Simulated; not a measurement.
# Compressing ZrO2: a fit and a missing row

ZrO2, Pbca, a = 5.099 Å, b = 10.093 Å, c = 5.270 Å. This isn't the usual stable structure of the compound. The program: r2SCAN, PAW, 500 eV, Γ-centred 6×4×4 mesh on 24 atoms, Gaussian smearing 0.02 eV; no spin polarisation. Shape and atoms are relaxed at each volume; pressure is positive in compression.

| V (Å³/atom) | P (GPa) |
| --- | --- |
| 9.945 | ? |
| 10.284 | 23.40 |
| 10.623 | 14.96 |
| 10.962 | 7.11 |
| 11.301 | -0.01 |
| 11.640 | -6.31 |
| 11.979 | -11.73 |
| 12.431 | -17.32 |

Question: Take V0 = 11.301 Å³/atom, count pressures from its P0 = -0.01 GPa, fit the third-order Birch–Murnaghan form to the other rows, and predict the missing pressure.

Answer: With the Eulerian strain f = ½[(V0/V)^(2/3) − 1] and y = (P − P0)/[3f(1 + 2f)^(5/2)], the form is the line y = B0 + 1.5 B0 (B0′ − 4) f. Rows (f, y): 0.03244, 205.6; 0.02105, 213.8; 0.01026, 219.9; -0.00976, 226.0; -0.01905, 226.0; -0.03078, 219.7. Means f = 0.0006933, y = 218.50; Σ(Δf)² = 0.003003, ΣΔfΔy = -0.7561; the slope is their ratio. y = 218.7 − 251.7 f GPa, so B0 = 218.7 GPa and B0′ = 4 + 2 × (-251.7)/(3 × 218.7) = 3.23. At V = 9.945, f = 0.04448, y = 207.50 and P = 34.25 GPa. The run gave 32.06 GPa, so the fit is 2.19 GPa too high, 4.4 % of the span of the series, against an rms of 0.33 GPa on the fitted rows. The row lies outside the fitted range. The points of y bend away from a line: a fourth-order term fitted to them gives P = 31.61 GPa at this row's volume (the line 34.25, the run 32.06).

Cost: 8 runs of about 87 core-minutes in all, on Intel Xeon 6975P-C (Granite Rapids) (shared hosts).